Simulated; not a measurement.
RbNbO3: excitons and shallow donors from band masses and screening

Method: DFT PBE, scalar-relativistic, plane waves, PAW.

Plane waves to 420 eV, a k mesh through Γ of 6×6×6 on the computed 5-atom cell and Gaussian smearing (0.02 eV); no spin polarisation.

Relaxed cell: Amm2, a = 3.971 Å, b = 6.009 Å, c = 6.075 Å, α = 90.00°, β = 90.00°, γ = 90.00°, 5 atoms in the primitive cell.

The calculation gives a Kohn–Sham gap of 2.71 eV, an electron mass of 0.741 mₑ and a hole mass of 1.67 mₑ (harmonic means over x, y, z and over the bands degenerate at each edge), and ε∞ = 5.18 (independent particles, mean of the diagonal). Masses and screening differ among the axes, which the isotropic model averages.

Problem. Estimate the binding energy and radius of a Wannier–Mott exciton and of a shallow donor, and say whether the hydrogenic model can hold.

Solution. The reduced mass is μ = mₙmₕ/(mₙ + mₕ) = 0.513 mₑ, with mₙ and mₕ the band masses. With E_b = 13.606 eV × μ/ε² and a = 0.529 Å × ε/μ (μ in mₑ) the exciton has E_b = 261 meV and a = 5.3 Å. For a donor μ is the electron mass: 377 meV and 3.7 Å. The radius isn't large against the shortest lattice vector (3.97 Å), so the continuum picture is doubtful and the numbers are only a scale. In a polar crystal the ions screen too, so a state bound more weakly than an optical phonon feels the larger static constant, which lowers the energy and widens the orbit. The other way, the small Kohn–Sham gap and the missing local fields make ε∞ too large and the masses tend to be too light, which underbinds. The edges lie at different points of the zone, so the exciton is indirect.

Cost: 4 runs of about 5.2 core-minutes in all, on Intel Xeon Platinum 8488C (Sapphire Rapids) (shared hosts).